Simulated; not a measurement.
## Band structure of CrCl₂

```xyz
6
Lattice="5.9740 0.0000 0.0000 0.0000 6.6240 0.0000 0.0000 0.0000 3.4880" Properties=species:S:1:pos:R:3 pbc="T T T"
Cr    0.0000    0.0000    0.0000
Cr    2.9870    3.3120    1.7440
Cl    1.6608    2.3979    0.0000
Cl    4.3132    4.2261    0.0000
Cl    4.6478    0.9141    1.7440
Cl    1.3262    5.7099    1.7440
```

Atom numbers follow the list: Cr1, Cr2, Cl3, Cl4, Cl5, Cl6.

The cell is COD entry 9009085, as deposited and not checked against the literature; nothing was relaxed.

Semilocal functionals without U often leave such compounds metallic or with too small a gap, and the real magnetic order may differ.

Runs of this kind can end on a higher state of the open shell or of the magnetic order, so this needn't be the ground state of the method.

Theory: DFT, PBE, all-electron LAPW, scalar-relativistic.

Settings: a Γ-centred 5×5×9 k mesh, Fermi–Dirac smearing of 0.08 eV, basis error target 0.5 meV/atom, spin-polarised from start moments Cr1 3, Cr2 3 μB, ending with a cell moment of 8.00 μB.

Points in fractions of the reciprocal vectors of this cell: Γ (0, 0, 0), X (0.5, 0, 0), S (0.5, 0.5, 0), Y (0, 0.5, 0), Z (0, 0, 0.5), U (0.5, 0, 0.5), R (0.5, 0.5, 0.5), T (0, 0.5, 0.5). The path joins them by straight lines in the order Γ–X–S–Y–Γ–Z–U–R–T; legs that retrace an earlier one aren't tabulated. Energies are in eV from the top of the valence band.

(1) Metal or insulator at this level of theory?

(2) Tabulate bands 37 to 43 of the spin-down channel, counted from the lowest band of the run, along the path.

Answers

(1) An insulator or semiconductor: gap 0.61 eV.

(2) 
| k (1/Å) | point | band 37 | band 38 | band 39 | band 40 | band 41 | band 42 | band 43 |
| --- | --- | --- | --- | --- | --- | --- | --- | --- |
| 0.00 | Γ | -3.44 | -3.33 | -3.11 | -3.10 | 1.09 | 1.30 | 2.11 |
| 0.13 |  | -3.46 | -3.34 | -3.22 | -3.14 | 1.12 | 1.32 | 2.13 |
| 0.26 |  | -3.61 | -3.50 | -3.27 | -3.24 | 1.19 | 1.35 | 2.19 |
| 0.39 |  | -3.77 | -3.57 | -3.31 | -3.27 | 1.28 | 1.36 | 2.27 |
| 0.53 | X | -3.67 | -3.67 | -3.31 | -3.31 | 1.34 | 1.34 | 2.34 |
| 0.64 |  | -3.67 | -3.67 | -3.34 | -3.34 | 1.32 | 1.32 | 2.29 |
| 0.76 |  | -3.67 | -3.67 | -3.42 | -3.42 | 1.27 | 1.27 | 2.22 |
| 0.88 |  | -3.67 | -3.67 | -3.52 | -3.52 | 1.22 | 1.22 | 2.17 |
| 1.00 | S | -3.68 | -3.68 | -3.57 | -3.57 | 1.20 | 1.20 | 2.15 |
| 1.13 |  | -3.68 | -3.68 | -3.49 | -3.49 | 1.22 | 1.22 | 2.17 |
| 1.26 |  | -3.69 | -3.69 | -3.44 | -3.44 | 1.27 | 1.27 | 2.23 |
| 1.39 |  | -3.70 | -3.70 | -3.47 | -3.47 | 1.32 | 1.32 | 2.31 |
| 1.53 | Y | -3.71 | -3.71 | -3.50 | -3.50 | 1.34 | 1.34 | 2.35 |
| 1.64 |  | -3.81 | -3.61 | -3.58 | -3.36 | 1.28 | 1.37 | 2.29 |
| 1.76 |  | -3.55 | -3.52 | -3.48 | -3.23 | 1.19 | 1.35 | 2.20 |
| 1.88 |  | -3.46 | -3.39 | -3.21 | -3.14 | 1.12 | 1.32 | 2.14 |
| 2.00 | Γ | -3.44 | -3.33 | -3.11 | -3.10 | 1.09 | 1.30 | 2.11 |
| 2.23 |  | -3.90 | -3.31 | -3.20 | -3.17 | 1.35 | 1.47 | 2.04 |
| 2.45 |  | -4.16 | -3.47 | -3.42 | -3.32 | 1.77 | 1.83 | 2.05 |
| 2.68 |  | -4.19 | -3.72 | -3.70 | -3.45 | 1.91 | 2.06 | 2.21 |
| 2.90 | Z | -3.81 | -3.81 | -3.76 | -3.76 | 1.96 | 1.96 | 2.31 |
| 3.03 |  | -3.94 | -3.94 | -3.61 | -3.61 | 1.95 | 1.95 | 2.23 |
| 3.16 |  | -4.06 | -4.06 | -3.46 | -3.46 | 1.93 | 1.93 | 2.14 |
| 3.30 |  | -4.14 | -4.14 | -3.34 | -3.34 | 1.88 | 1.88 | 2.10 |
| 3.43 | U | -4.17 | -4.17 | -3.30 | -3.30 | 1.86 | 1.86 | 2.09 |
| 3.55 |  | -4.13 | -4.13 | -3.30 | -3.30 | 1.87 | 1.87 | 2.10 |
| 3.66 |  | -4.02 | -4.02 | -3.30 | -3.30 | 1.90 | 1.90 | 2.11 |
| 3.78 |  | -3.90 | -3.90 | -3.31 | -3.31 | 1.93 | 1.93 | 2.13 |
| 3.90 | R | -3.85 | -3.85 | -3.32 | -3.32 | 1.94 | 1.94 | 2.14 |
| 4.03 |  | -3.85 | -3.85 | -3.35 | -3.35 | 1.87 | 1.87 | 2.19 |
| 4.16 |  | -3.84 | -3.84 | -3.44 | -3.44 | 1.76 | 1.76 | 2.22 |
| 4.30 |  | -3.81 | -3.81 | -3.56 | -3.56 | 1.69 | 1.69 | 2.20 |
| 4.43 | T | -3.76 | -3.76 | -3.64 | -3.64 | 1.66 | 1.66 | 2.19 |

Timing: the run behind this (6 atoms in its input) needed 2.1 min (wall time) on 2 threads (processor not recorded). The program was a development build.
